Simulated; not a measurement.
**YHg: from the listed structure to its properties**

The task here is to estimate one member of a computed series from the others.

Computed with an electronic-structure code (DFT PBE, scalar-relativistic, plane waves, PAW, unless a step's input says otherwise).

### The structure to begin with

Symmetry: Pm-3m, No. 221, cubic system. The conventional cell has a = 3.680 Å, b = 3.680 Å, c = 3.680 Å, α = 90.00°, β = 90.00°, γ = 90.00°. Y (site symmetry m-3m) is surrounded by 8 Hg at 3.19 Å. Hg (site symmetry m-3m) has 8 Y at 3.19 Å as nearest neighbours.

Coordinates:

```cif
data_structure
_symmetry_space_group_name_H-M 'Pm-3m'
_symmetry_Int_Tables_number 221
_cell_length_a 3.6800
_cell_length_b 3.6800
_cell_length_c 3.6800
_cell_angle_alpha 90.000
_cell_angle_beta 90.000
_cell_angle_gamma 90.000
_cell_volume 49.84
loop_
_atom_site_label
_atom_site_type_symbol
_atom_site_symmetry_multiplicity
_atom_site_Wyckoff_symbol
_atom_site_fract_x
_atom_site_fract_y
_atom_site_fract_z
_atom_site_occupancy
Y1 Y 1 b 0.50000 0.50000 0.50000 1
Hg1 Hg 1 a 0.00000 0.00000 0.00000 1
```

Source of the structure: the Crystallography Open Database.

Set-up of the first run:

(A quick probe on a coarse mesh, which set the mesh and smearing, is not shown.)

Input file input.yaml:

```yaml
crystal:
  lattice:
    - [3.68, 0.0, 0.0]
    - [0.0, 3.68, 0.0]
    - [0.0, 0.0, 3.68]
  atoms:
    - { symbol: "Y", position: [0.5, 0.5, 0.5] }
    - { symbol: Hg, position: [0.0, 0.0, 0.0] }
basis:
  ecutwfc: 420
kpoints:
  mp_grid: { grid: [12, 12, 12] }
hamiltonian:
  xc: pbe
scf:
  occupations: { method: gaussian, width: 0.1 }
output:
  forces: true
  stress: true
  eigenvalues: true
  write_density: true
  write_potential: true
  elf: true
  volumetric_format: npy
relax:
  adjacent_minimum: "off"
  f_tol: 0.005
  max_steps: 80
  cell: { stress_tol: 0.05 }
```

On the command line:

```
$ dft run input.yaml --threads 1 --pin off --max-ram 2560MiB --backend cpu --events-out ev --progress --plain --runs-dir out
```

Among the steps run: The relaxation; Electronic structure at the relaxed geometry; The cell as listed, for comparison; Point at V/V0 = 0.97; Volume × 1.03; Volume × 0.94; Volume × 1.06; The cell scaled to 0.91 of its volume; Volume × 1.10; The cell scaled to 0.88 of its volume.

One of the session's tables, all rows but one given; the rest of the session is left out.

It belongs to the step «Energy against volume». 

```
volume (Å³/atom)  energy above the lowest point (meV/atom)  pressure (GPa)
          22.787                                      96.2           11.11
          23.563                                      51.0            7.62
          24.340                                         ?               ?
          25.117                                       5.0            2.13
          25.894                                       0.0           -0.01
          26.671                                       4.6           -1.81
          27.447                                      17.2           -3.34
          28.483                                      44.4           -5.01
```

Q: Estimate the row for volume (Å³/atom) = 24.340 from the others.

Worked estimate for «energy above the lowest point (meV/atom)». A straight line through the neighbours (23.563, 51.0) and (25.117, 5.0) gives 51.0 + (5.0 − 51.0) × (24.340 − 23.563) / (25.117 − 23.563) = 28.0; a parabola fitted to 4 rows on both sides gives 21.3.

The run gave: energy above the lowest point (meV/atom): 21.4; pressure (GPa): 4.65. In «energy above the lowest point (meV/atom)» the line misses by +6.6 and the parabola by -0.1.

Caveats from the session: The projections leave out shells that the potentials don't hold, such as empty d states.

Wall time of the runs with 2 atoms in the input, where recorded: PBE single point (10 runs), 1.1 to 25 s each; PBE cell relaxation, 22 s. They ran on one thread of Intel Xeon Platinum 8488C (Sapphire Rapids), where recorded. Each time covers all that its run computed. Some hosts were shared with other jobs. The program was a development build.
